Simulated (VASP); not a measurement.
# CuI (P4/nmm) in VASP: a series of runs

One crystal, CuI, is run at these levels: PBE; tasks: single point.

Program: VASP 6.6.1. These are calculated values, not measurements. Logs are shortened: lines on timing, memory, paths and dates and some standing lists are left out, and cuts for length are marked.

## 1. The structure

It takes space group P4/nmm (No. 129, tetragonal). The conventional cell has a = 4.090 Å, b = 4.090 Å, c = 6.551 Å, α = 90.00°, β = 90.00°, γ = 90.00°. Around I (site symmetry 4mm) lie 4 Cu at 2.65 Å. Cu (site symmetry -4m2) is surrounded by 4 I at 2.65 Å and 4 Cu at 2.89 Å.

Measurements of this composition are mostly on another form, of space group No. 216.

## 2. Single point, PBE

The input, INCAR:

```
SYSTEM = CuI
PREC     = Accurate       ! precision mode
ENCUT    = 400            ! plane-wave cutoff, eV
EDIFF    = 1E-6           ! SCF threshold, eV
ISMEAR   = 0              ! smearing method
SIGMA    = 0.05           ! smearing width, eV
LREAL    = .False.        ! projectors in reciprocal space
LASPH    = .True.         ! aspherical terms in the spheres
NELM     = 100            ! most SCF steps
ALGO     = Normal         ! electronic algorithm
ISIF     = 2              ! what is computed and relaxed
LWAVE    = .False.        ! write WAVECAR
LCHARG   = .False.        ! write CHGCAR
GGA      = PE             ! functional
NBANDS   = 26             ! bands
ADDGRID  = .False.
```

The input, KPOINTS:

```
Automatic mesh
0
Gamma
  8 8 5
  0 0 0
```

The input, POSCAR:

```
CuI
1.0
    4.0901961900      0.0000000000      0.0000000000
    0.0000000000      4.0901961900      0.0000000000
    0.0000000000      0.0000000000      6.5514580400
I Cu
2 2
Direct
    0.0121840000      0.4757450000      0.7465020000
    0.5096310000     -0.0232460000      0.2621510000
    0.0134950000     -0.0089700000     -0.0003610000
    0.4915550000      0.5177940000      0.0062190000
```

Potentials or basis: VASP PAW PBE potentials, release 64 (I, Cu).

The run is started by

```
$ cat potpaw_PBE.64/I/POTCAR potpaw_PBE.64/Cu/POTCAR > POTCAR
$ mpirun -np 1 vasp_std > vasp.out
```

OUTCAR:

```text
SYSTEM = CuI
   PREC = Accurate
   ENCUT = 400
   EDIFF = 1E-6
   ISMEAR = 0
   LREAL = .False.
   LASPH = .True.
   NELM = 100
   ISIF = 2
   GGA = PE

 Found    162 irreducible k-points:

 Following reciprocal coordinates:
            Coordinates               Weight
  0.000000  0.000000  0.000000      1.000000
  0.125000  0.000000  0.000000      2.000000
  0.000000  0.125000  0.000000      2.000000
  0.250000  0.000000  0.000000      2.000000
  0.000000  0.250000  0.000000      2.000000
  0.375000  0.000000  0.000000      2.000000
   k-points           NKPTS =    162   k-points in BZ     NKDIM =    162   number of bands    NBANDS=     26
   number of dos      NEDOS =    301   number of ions     NIONS =      4
   total plane-waves  NPLWV =  37632
   dimension x,y,z NGX =    28 NGY =   28 NGZ =   48
   dimension x,y,z NGXF=    56 NGYF=   56 NGZF=   96
   ions per type =               2   2
   NGX,Y,Z   is equivalent  to a cutoff of  11.38, 11.38, 12.18 a.u.
   NGXF,Y,Z  is equivalent  to a cutoff of  22.76, 22.76, 24.36 a.u.
 SYSTEM =  CuI
   PREC   = accura    normal or accurate (medium, high low for compatibility)
   ISTART =      0    job   : 0-new  1-cont  2-samecut
   ICHARG =      2    charge: 1-file 2-atom 10-const
   ISPIN  =      1    spin polarized calculation?
   LNONCOLLINEAR =      F non collinear calculations
   LSORBIT =      F    spin-orbit coupling
   LASPH  =      T    aspherical Exc in radial PAW
   ENCUT  =  400.0 eV  29.40 Ry    5.42 a.u.   6.67  6.67 10.68*2*pi/ulx,y,z
   NELM   =    100;   NELMIN=  2; NELMDL= -5     # of ELM steps
   EDIFF  = 0.1E-05   stopping-criterion for ELM
   LREAL  =      F    real-space projection
   EDIFFG = 0.1E-04   stopping-criterion for IOM
   NSW    =      0    number of steps for IOM
   IBRION =     -1    ionic relax: 0-MD 1-quasi-New 2-CG
   NFREE  =      0    steps in history (QN), initial steepest desc. (CG)
   ISIF   =      2    stress and relaxation
   ISYM   =      2    0-nonsym 1-usesym 2-fastsym
   POTIM  = 0.5000    time-step for ionic-motion
   TEBEG  =    0.0;   TEEND  =   0.0 temperature during run
   PSTRESS=    0.0 pullay stress
   NELECT =      36.0000    total number of electrons
   NUPDOWN=      -1.0000    fix difference up-down
   EMIN   =  10.00;   EMAX   =-10.00  energy-range for DOS
   EFERMI =   0.00;   METHOD = LEGACY
   ISMEAR =     0;   SIGMA  =   0.05  broadening in eV -4-tet -1-fermi 0-gaus
   EFERMI_NEDOS =   21; number of points for ismear=-14 and -15
   IALGO  =     38    algorithm
   IMIX   =      4    mixing-type and parameters
     AMIX     =   0.40;   BMIX     =  1.00
     AMIX_MAG =   1.60;   BMIX_MAG =  1.00
  volume/ion in A,a.u.               =      27.40       184.91
  Fermi-wavevector in a.u.,A,eV,Ry     =   1.129536  2.134514 17.359028  1.275853
  Thomas-Fermi vector in A             =   2.266230
   LORBIT       =      0    0 simple, 1 ext, 2 COOP (PROOUT), +10 PAW based schemes
   GGA     = PE    functional components
   LHFCALC =     F    Hartree Fock is set to
   AEXX    =    0.0000 exact exchange contribution
   IVDW    =     0    specifies the selected vdW correction
   LEPSILON=     F    determine dielectric tensor
   LRPA    =     F    only Hartree local field effects (RPA)
 non-spin polarized calculation
 Gauss-broadening in eV      SIGMA  =   0.05
  energy-cutoff  :      400.00
  volume of cell :      109.60
 maximum number of plane-waves:      2011
   NGX = 13   NGY = 13   NGZ = 21

 number of electron      36.0000002 magnetization

 Free energy of the ion-electron system (eV)
  ---------------------------------------------------
  ext. energy  EPLUGINS =         0.00000000
  ---------------------------------------------------
  free energy    TOTEN  =       -11.05241957 eV

  energy without entropy =      -11.05241957  energy(sigma->0) =      -11.05241957

 E-fermi :   4.6125     XC(G=0):  -8.9798

 val. band max:        4.3941459938   @ k =   0.0000   0.0000   0.0000
 cond. band min:       6.0606878115   @ k =   0.0000   0.0000   0.0000
 fundamental gap:      1.6665418177
 Fermi energy:         4.6125053431

 k-point     1 :       0.0000    0.0000    0.0000
  band No.  band energies     occupation
      1      -9.4832      2.00000
      2      -8.7994      2.00000
      3      -1.3663      2.00000
      4       0.6222      2.00000
      5       0.8348      2.00000
      6       0.8824      2.00000
[... 18 lines left out ...]
     25      12.8224      0.00000
     26      13.1395      0.00000

 k-point     2 :       0.1250    0.0000    0.0000
  band No.  band energies     occupation
      1      -9.4256      2.00000
      2      -8.7851      2.00000
      3      -1.2680      2.00000
      4       0.5881      2.00000
      5       0.6907      2.00000
      6       0.8599      2.00000
[... 18 lines left out ...]
     25      12.7287      0.00000
     26      13.0846      0.00000

 k-point     3 :       0.0000    0.1250    0.0000
  band No.  band energies     occupation
      1      -9.4251      2.00000
      2      -8.7845      2.00000
      3      -1.2674      2.00000
      4       0.5711      2.00000
      5       0.6620      2.00000
      6       0.8500      2.00000
[... 18 lines left out ...]
     25      12.7273      0.00000
     26      13.0731      0.00000

 k-point     4 :       0.2500    0.0000    0.0000
  band No.  band energies     occupation
      1      -9.2696      2.00000
      2      -8.7617      2.00000
      3      -1.0017      2.00000
      4       0.1074      2.00000
      5       0.2451      2.00000
      6       0.7083      2.00000
[... 18 lines left out ...]
     25      11.7152      0.00000
     26      12.4171      0.00000

 k-point     5 :       0.0000    0.2500    0.0000
  band No.  band energies     occupation
      1      -9.2678      2.00000
      2      -8.7598      2.00000
      3      -1.0018      2.00000
      4       0.0574      2.00000
      5       0.2118      2.00000
      6       0.7208      2.00000
[... 18 lines left out ...]
     25      11.7113      0.00000
     26      12.3747      0.00000

 k-point     6 :       0.3750    0.0000    0.0000
  band No.  band energies     occupation
      1      -9.0654      2.00000
      2      -8.7780      2.00000
      3      -0.7359      2.00000
      4      -0.4570      2.00000
      5      -0.0475      2.00000
      6       0.5462      2.00000
[... 18 lines left out ...]
     25      11.3635      0.00000
     26      11.6070      0.00000

 [... further k-points ...]

------------------------ aborting loop because EDIFF is reached ----------------------------------------

  FORCE on cell =-STRESS in cart. coord.  units (eV):
  Direction    XX          YY          ZZ          XY          YZ          ZX
  --------------------------------------------------------------------------------------
  -------------------------------------------------------------------------------------
  Total        0.6564205      1.2169176      1.1774560      0.0135809      0.4676164      0.4095873
  in kB        9.5954748     17.7887536     17.2119080      0.1985246      6.8355591      5.9872972
  external PRESSURE =      14.8653788 kB  Pullay stress =       0.0000000 kB

 VOLUME and BASIS-vectors are now :
 -----------------------------------------------------------------------------
  energy-cutoff  :      400.00
  volume of cell :      109.60
      direct lattice vectors                 reciprocal lattice vectors
     4.090196190  0.000000000  0.000000000     0.244487050  0.000000000  0.000000000
     0.000000000  4.090196190  0.000000000     0.000000000  0.244487050  0.000000000
     0.000000000  0.000000000  6.551458040     0.000000000  0.000000000  0.152637778

 POSITION                                       TOTAL-FORCE (eV/Angst)
 -----------------------------------------------------------------------------------
      0.04983      1.94589      4.89068        -0.160210      0.047474     -0.184104
      2.08449      3.99512      1.71747         0.088835      0.329382      0.226244
      0.05520      4.05351      6.54909        -0.050517     -0.081889      0.107391
      2.01056      2.11788      0.04074         0.121893     -0.294967     -0.149531
 -----------------------------------------------------------------------------------
    total drift:                               -0.002324     -0.000264     -0.000490

  FREE ENERGIE OF THE ION-ELECTRON SYSTEM (eV)
  ---------------------------------------------------
  free  energy   TOTEN  =       -11.0524195734 eV

  energy  without entropy=      -11.0524195734  energy(sigma->0) =      -11.05241957
```

Run time: 3.2 min. Hardware: 1 thread of AMD EPYC 9R45 (Zen 5), shared host; peak memory 0.35 GiB.

These settings aren't checked as converged: the numbers below hold their error.

Results:

| Item | Value |
| --- | --- |
| Free energy | -11.0524 eV |
| Pressure | 1.5 GPa |
| Largest force | 0.409 eV/Å |
| Band gap on the k mesh | 1.67 eV, direct |

Caveat: spin-orbit coupling is left out, which moves the levels of the heavy elements; an odd mesh through Γ misses points on the zone boundary, where band edges often lie.

## 3. Single point, PBE

INCAR, as its differences from that of step 2:

```diff
@@ -2,3 +2,3 @@
 PREC     = Accurate       ! precision mode
-ENCUT    = 400            ! plane-wave cutoff, eV
+ENCUT    = 460            ! plane-wave cutoff, eV
 EDIFF    = 1E-6           ! SCF threshold, eV
```

KPOINTS is that of step 2.

The input, POSCAR:

```
CuI
1.0
    4.0901961900      0.0000000000      0.0000000000
    0.0000000000      4.0901961900      0.0000000000
    0.0000000000      0.0000000000      6.5514580400
I Cu
2 2
Direct
    0.0000000000      0.5000000000      0.7430343600
    0.5000000000      0.0000000000      0.2569656400
    0.0000000000      0.0000000000      0.0000000000
    0.5000000000      0.5000000000      0.0000000000
```

Potentials or basis: VASP PAW PBE potentials, release 64 (I, Cu).

The run is started by

```
$ cat potpaw_PBE.64/I/POTCAR potpaw_PBE.64/Cu/POTCAR > POTCAR
$ mpirun -np 1 vasp_std > vasp.out
```

Wall time 60 s (1 thread of AMD EPYC 9R45 (Zen 5), shared host); peak memory 0.22 GiB.

The run converged, but some of its settings lie outside the range that counts as converged, so its numbers aren't taken as properties of the crystal.

What came out:

```
Free energy            : -11.0827 eV
Pressure               : 1.3 GPa
Largest force          : 0.155 eV/Å
Band gap on the k mesh : 1.62 eV, direct
```

Caveat: spin-orbit coupling is left out, which moves the levels of the heavy elements; an odd mesh through Γ misses points on the zone boundary, where band edges often lie; this functional lacks dispersion, which binds the layers, so the pressure and a relaxed spacing across them are unreliable.
